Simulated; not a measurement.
# ScSi: the effect of functional

Crystal: ScSi.

```
CELL_PARAMETERS angstrom
1.99696 -4.95349 0.00000
1.99696 4.95349 0.00000
0.00000 0.00000 3.66745
ATOMIC_POSITIONS crystal
Sc 0.86079 0.13921 0.25000
Sc 0.13921 0.86079 0.75000
Si 0.58056 0.41944 0.25000
Si 0.41944 0.58056 0.75000
```

The cell is a database's computed one.

Alike in all runs:

| Property | Result |
| --- | --- |
| Program | unnamed code |
| Task | band structure |
| Potentials or basis | all-electron LAPW, scalar-relativistic |
| Basis error allowed | 0.002 eV/atom |
| k mesh | 7 × 7 × 7 |
| Occupations | fermi-dirac, width 0.05 eV |
| Spin | no spin polarisation |

| functional | cutoff | pressure (GPa) | largest force (eV/Å) |
| --- | --- | --- | --- |
| PBEsol | 177 eV (chosen from the basis error) | ? | ? |
| LDA | 177 eV (chosen from the basis error) | -5.6 | 0.08 |
| r2SCAN | 176 eV (chosen from the basis error) | -0.3 | 0.04 |

Question: What does the run with functional PBEsol give?

Answer: Pressure -2.8 GPa; largest force 0.07 eV/Å.

Wall times with 4 atoms in the input: PBEsol band structure, 30 s; LDA band structure, 31 s; r2SCAN band structure, 37 s. They ran on 2 threads of Intel Xeon at 2.5 GHz (Skylake/Cascade Lake). Each time covers all that its run computed. The hosts were shared with other jobs. The program was a development build.
